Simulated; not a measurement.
# ZrS2: one contact scaled, part 2 of 2

How do energy and force answer when the Zr1–S2 bond of ZrS2 is squeezed or stretched? Methods of the runs shown: LAPW and norm-conserving. Companion runs by PAW are cited. Its runs: the reference run (LAPW); shortest bond scaled by 1 (norm-conserving); shortest bond scaled by 1.1 (LAPW); shortest bond scaled by 0.88 (LAPW and norm-conserving); shortest bond scaled by 0.76 (LAPW); shortest bond scaled by 0.7 (LAPW and norm-conserving).

DFT PBE; a Materials Project cell. Earlier steps stand in the parts before.

## Step 7: Shortest bond scaled by 0.76, LAPW

Contents of input.yaml:

```yaml
crystal:
  lattice:
    - [3.6913825498, 0.0, 0.0]
    - [-1.8456912749, 3.1968310632, 0.0]
    - [0.0, 0.0, 6.04107701]
  atoms:
    - { symbol: Zr, position: [-0.04, -0.08, -0.0285491964] }
    - { symbol: S, position: [0.7066666667, 0.4133333333, 0.7906392264] }
    - { symbol: S, position: [0.3333333333, 0.6666666667, 0.23790997] }
kpoints:
  mp_grid: { grid: [7, 7, 4] }
scf:
  occupations: { method: fermi_dirac, width: 0.03 }
hamiltonian:
  xc: pbe
  pseudopotentials: { kind: all_electron, lapw: { basis_error: 0.001 } }
output:
  forces: true
  stress: true
  eigenvalues: true
  populations: true
```

On the command line:

```console
$ dft run input.yaml --threads 1 --pin off --max-ram 3072MiB --backend cpu --events-out ev --progress --plain --runs-dir out
```

The log of the run, cut to the lines that bear on the results:

```text
Zr: projections on atomic orbitals take those of the free atom 1s2 2s2 2p6 3s2 3p6 3d10 4s2 4p6 4d2 5s2, of charge +0.00 (hamiltonian.pseudopotentials.projection_atoms)
S: projections on atomic orbitals take those of the free atom 1s2 2s2 2p6 3s2 3p4, of charge +0.00 (hamiltonian.pseudopotentials.projection_atoms)
LAPW: plane waves up to 10.273 Å⁻¹, error target 1.0e-3 eV per atom; small_component_spin mean_spin; S in spheres of 0.917 Å, 14 of its electrons in bands, Dirac shells []; Zr in spheres of 1.037 Å, 30 of its electrons in bands, Dirac shells []
[...]
Pseudopotentials: kind: all_electron
Pseudopotential: Zr, LAPW, valence charge 30, Koelling and Harmon's equation, gaussian nucleus
Pseudopotential: S, LAPW, valence charge 14, Koelling and Harmon's equation, gaussian nucleus
Functional definition: PBE
[...]
Crystal: 3 atoms, lattice volume = 71.289 Å³
[...]
SCF iter  10: F=-119654.425126 eV  HF=-119654.425126 eV  |F-HF|=1.39e-8  |Δ(HF+E_count)|=   2.53e-7  Δρ=3.35e-6  dr2=1.18e-8  ethr=2.44e-10  ⟨swp⟩=3.0  Hψ=5977  notcnv=0
[...]
SCF converged after 10 iterations
Free energy (F): -119654.425126 eV
[...]
E sigma→0 (E₀):  -119654.425126 eV
Entropy (-TS):   -0.000000 eV (-0.000 meV/atom)
Fermi energy:    8.152936 eV
[...]
--- Forces (eV/Å), atoms counted from 1 ---
  atom   1  Zr     0.00000000    10.54369611     9.24262650
  atom   2  S      0.00000000   -10.97073439    -8.42347827
  atom   3  S      0.00000000     0.42700234    -0.81916571
[...]
--- Stress (GPa, compression-positive) ---
        0.570782       0.000000       0.000000
        0.000000      40.486953      28.500239
        0.000000      28.500239      17.970825
  P = ⅓ Tr σ = 19.6762 GPa (196.762 kbar)
--- Band table (eV; the first three rows and the last of 60) ---
[...]
--- Löwdin populations: 3 sites ---
  site symbol       q [e]
     0     Zr     39.3693
     1      S     16.1007
     2      S     16.3963
  spilling = 0.001857 (of n_electrons = 72.000000)
```

It took 1.8 min on 1 thread of Arm Neoverse V1, shared host; peak memory 0.53 GiB.

Result: pressure 19.68 GPa; gap on the k mesh 0.77 eV; largest force 14.021 eV/Å.

## Step 8: Shortest bond scaled by 0.7, LAPW

Changes to input.yaml since step 7:

```diff
@@ -6,4 +6,4 @@
   atoms:
-    - { symbol: Zr, position: [-0.04, -0.08, -0.0285491964] }
-    - { symbol: S, position: [0.7066666667, 0.4133333333, 0.7906392264] }
+    - { symbol: Zr, position: [-0.05, -0.1, -0.0356864955] }
+    - { symbol: S, position: [0.7166666667, 0.4333333333, 0.7977765255] }
     - { symbol: S, position: [0.3333333333, 0.6666666667, 0.23790997] }
```

On the command line:

```console
$ dft run input.yaml --threads 1 --pin off --max-ram 3072MiB --backend cpu --events-out ev --progress --plain --runs-dir out
```

The log of the run, cut to the lines that bear on the results:

```text
Zr: projections on atomic orbitals take those of the free atom 1s2 2s2 2p6 3s2 3p6 3d10 4s2 4p6 4d2 5s2, of charge +0.00 (hamiltonian.pseudopotentials.projection_atoms)
S: projections on atomic orbitals take those of the free atom 1s2 2s2 2p6 3s2 3p4, of charge +0.00 (hamiltonian.pseudopotentials.projection_atoms)
LAPW: plane waves up to 11.473 Å⁻¹, error target 1.0e-3 eV per atom; small_component_spin mean_spin; S in spheres of 0.849 Å, 14 of its electrons in bands, Dirac shells []; Zr in spheres of 0.950 Å, 30 of its electrons in bands, Dirac shells []
[...]
[... 4 set-up lines as earlier in the session ...]
[...]
Crystal: 3 atoms, lattice volume = 71.289 Å³
[...]
SCF iter  10: F=-119651.482682 eV  HF=-119651.482682 eV  |F-HF|=2.46e-8  |Δ(HF+E_count)|=   2.64e-7  Δρ=3.85e-6  dr2=1.45e-8  ethr=2.84e-10  ⟨swp⟩=3.0  Hψ=5985  notcnv=0
[...]
SCF converged after 10 iterations
Free energy (F): -119651.482682 eV
[...]
E sigma→0 (E₀):  -119651.482681 eV
Entropy (-TS):   -0.000002 eV (-0.001 meV/atom)
Fermi energy:    8.213012 eV
[...]
--- Forces (eV/Å), atoms counted from 1 ---
  atom   1  Zr     0.00000000    19.97730981    15.77796960
  atom   2  S      0.00000000   -20.42089964   -14.69679754
  atom   3  S      0.00000000     0.44358525    -1.08122678
[...]
--- Stress (GPa, compression-positive) ---
        0.642400       0.000000       0.000000
        0.000000      70.609544      47.865040
        0.000000      47.865040      29.105879
  P = ⅓ Tr σ = 33.4526 GPa (334.526 kbar)
--- Band table (eV; the first three rows and the last of 60) ---
[...]
--- Löwdin populations: 3 sites ---
  site symbol       q [e]
     0     Zr     39.5153
     1      S     15.9304
     2      S     16.4002
  spilling = 0.002140 (of n_electrons = 72.000000)
```

Wall time 2.6 min (1 thread of Arm Neoverse V1, shared host); peak memory 0.64 GiB.

Result: pressure 33.45 GPa; gap on the k mesh 0.56 eV; largest force 25.457 eV/Å.

## Step 9: Shortest bond scaled by 0.7, norm-conserving

Changes to input.yaml since step 8:

```diff
@@ -15,3 +15,3 @@
   xc: pbe
-  pseudopotentials: { kind: all_electron, lapw: { basis_error: 0.001 } }
+  pseudopotentials: { kind: nc }
 output:
```

On the command line:

```console
$ dft run input.yaml --threads 1 --pin off --max-ram 3072MiB --backend cpu --events-out ev --progress --plain --runs-dir out
```

The log of the run, cut to the lines that bear on the results:

```text
[...]
[... 4 set-up lines as earlier in the session ...]
[...]
Crystal: 3 atoms, lattice volume = 71.289 Å³
Basis set: ecut = 897.975746 eV, 4319 PW (Γ), exchange–correlation on 80×80×120 points (8 copies of the dense FFT grid, shifted against one another)
Bands: 16, of which v1, the nominal top of the filled ones, is band 12 counted from 1 (11 counted from 0)
[... 2 set-up lines as earlier in the session ...]
k-points: 60 of 196 (time reversal used)
[...]
Free energy (F): -1975.013495 eV
[...]
E sigma→0 (E₀):  -1975.013494 eV
Entropy (-TS):   -0.000002 eV (-0.001 meV/atom)
Fermi energy:    7.208755 eV
[...]
--- Forces (eV/Å), atoms counted from 1 ---
  atom   1  Zr     0.00000000    19.94470340    15.75697964
  atom   2  S      0.00000000   -20.38885311   -14.66760602
  atom   3  S      0.00000000     0.44416544    -1.08942820
[...]
--- Stress (GPa, compression-positive) ---
        0.562004       0.000000       0.000000
        0.000000      70.412840      47.793565
        0.000000      47.793565      29.003344
  P = ⅓ Tr σ = 33.3261 GPa (333.261 kbar)
--- Band table (eV; the first three rows and the last of 60) ---
  k-point 0: bands = ["-41.9070", "-21.1526", "-19.8246", "-19.7440", "-6.2917", "-4.4165", "1.5908", "2.4008", "3.1727", "5.0896", "5.6751", "6.9487", "8.8240", "9.7025", "10.1010", "10.8105"]
[...]
--- Löwdin populations: 3 sites ---
  site symbol       q [e]
     0     Zr     11.5505
     1      S      5.9089
     2      S      6.3871
  spilling = 0.006394 (of n_electrons = 24.000000)
```

It took 24 s on 1 thread of Arm Neoverse V1, shared host; peak memory 0.4 GiB.

Result: pressure 33.33 GPa; gap on the k mesh 0.56 eV; largest force 25.418 eV/Å.

## Step 10: Side by side

The PAW rows are taken from companion runs at the same settings.

Force along the bond: half the difference of the two atoms' forces, positive where it pushes them apart.

```
             method  length (Å)  F from the given length (eV/cell)  force along the bond (eV/Å)  pressure (GPa)  gap on the k mesh (eV)  largest force (eV/Å)
               LAPW       1.799                              5.652                       25.266           33.45                    0.56                25.457
               LAPW       1.954                              2.710                       13.857           19.68                    0.77                14.021
               LAPW       2.262                              0.380                        3.168            5.28                    1.05                 3.319
               LAPW       2.571                              0.000                        0.012            0.52                    1.09                 0.044
               LAPW       2.828                              0.117                       -0.874           -0.31                    1.07                 1.439
                PAW       1.799                              5.658                       25.323           33.50                    0.56                25.514
                PAW       1.954                              2.711                       13.875           19.68                    0.77                14.039
                PAW       2.262                              0.380                        3.167            5.26                    1.05                 3.318
                PAW       2.571                              0.000                        0.012            0.50                    1.09                 0.042
                PAW       2.828                              0.117                       -0.874           -0.33                    1.07                 1.439
PAW (cutoff 800 eV)       1.799                                  –                       25.316           33.49                    0.56                25.507
    norm-conserving       1.799                              5.647                       25.225           33.33                    0.56                25.418
    norm-conserving       2.262                              0.380                        3.167            5.24                    1.05                 3.319
    norm-conserving       2.571                              0.000                        0.011            0.48                    1.09                 0.040
```

## Step 11: Summary of results

This closing draws on all 2 parts.

```
                                                              quantity       value
               force along the bond, positive apart, at 1.799 Å (LAPW)  25.27 eV/Å
                force along the bond, positive apart, at 1.799 Å (PAW)  25.32 eV/Å
force along the bond, positive apart, at 1.799 Å (PAW (cutoff 800 eV))  25.32 eV/Å
    force along the bond, positive apart, at 1.799 Å (norm-conserving)  25.23 eV/Å
                                  length at zero force (straight line)      2.57 Å
```

What this shows: At 1.80 Å the force along the bond is 25.27 eV/Å by LAPW, and the energy stands 5.65 eV over the given length. A straight line between 2.57 and 2.83 Å puts zero force near 2.57 Å, a rough figure over so wide a step. PAW's force differs from LAPW's by at most 56 meV/Å, at 1.80 Å.
